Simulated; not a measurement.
All numbers below come from DFT r2SCAN, scalar-relativistic, plane waves, PAW.

Cutoff 500 eV; k points 6×6×6 on the computed 5-atom cell (Γ-centred); Gaussian smearing, width 0.02 eV; no spin polarisation.

```yaml
crystal:
  lattice:
    - [2.89129, 1.66929, 3.49618]
    - [-2.89129, 1.66929, 3.49618]
    - [0.00000, -3.33857, 3.49618]
  atoms:
    - { symbol: Rb, position: [0.48265, 0.48265, 0.48265] }
    - { symbol: N, position: [0.96651, 0.96651, 0.96651] }
    - { symbol: O, position: [0.09059, 0.73676, 0.09059] }
    - { symbol: O, position: [0.73676, 0.09059, 0.09059] }
    - { symbol: O, position: [0.09059, 0.09059, 0.73676] }
```

Problem. Is this geometry at equilibrium? Which atom feels the largest force?

Solution. It isn't. Atom 3 (O) feels (5.52, -3.19, -0.66) eV/Å, 6.410 eV/Å in size, and symmetry-related atoms feel the same size.

Problem. Give all forces and the stress.

Solution.
```csv
atom,Fx,Fy,Fz
Rb1,0.000,0.000,0.279
N2,0.000,0.000,1.696
O3,5.522,-3.188,-0.658
O4,-5.522,-3.188,-0.658
O5,0.000,6.376,-0.658
```
Stress (GPa, compression positive):
```
16.75  0.00  0.00
 0.00 16.75  0.00
 0.00  0.00 -1.20
```

Cost: 1 run of about 0.26 core-minutes, on Arm Neoverse V2 (shared hosts).